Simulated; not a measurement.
LuTe: frozen-core PAW against all-electron methods

```yaml
crystal:
  lattice:
    - [0.00000, 2.98050, 2.98050]
    - [2.98050, 0.00000, 2.98050]
    - [2.98050, 2.98050, 0.00000]
  atoms:
    - { symbol: Lu, position: [0.00000, 0.00000, 0.00000] }
    - { symbol: Te, position: [0.50000, 0.50000, 0.50000] }
```

Atoms are numbered in the order listed.

The cell is COD entry 1538178, as deposited and not checked against the literature; nothing was relaxed.

No spin–orbit coupling, which matters for the heavy atoms here.

All numbers are computed: DFT, LDA, PAW with the program's default frozen-core files, scalar-relativistic; DFT, LDA, all-electron LAPW, scalar-relativistic.

For PAW: a Γ-centred 10×10×10 k mesh, Fermi–Dirac smearing of 0.03 eV, cutoff 420 eV, no spin polarisation; the PAW files were made with PBE, and the program remakes their frozen cores for this functional. LAPW targets a basis error of 0.25 meV/atom. The runs share mesh, smearing and spin set-up. Plane-wave (PAW) pressures include the program's estimate of the Pulay term.

Stress and pressure are positive in compression.

Levels count from the Fermi level.

```tsv
quantity	PAW	LAPW
pressure (GPa)	-2.66	-2.64
highest filled level at X (eV)	-2.066	-2.067
lowest empty level at X (eV)	0.105	0.105
highest filled level at U (eV)	-0.675	-0.675
lowest empty level at U (eV)	1.654	1.654
highest filled level at Γ (eV)	-0.265	-0.266
```

Timing: of two timed runs behind this (inputs of 2 atoms), the shorter took 5 s of wall time and the longer 17 s, on one thread (processor not recorded). The program was a development build.
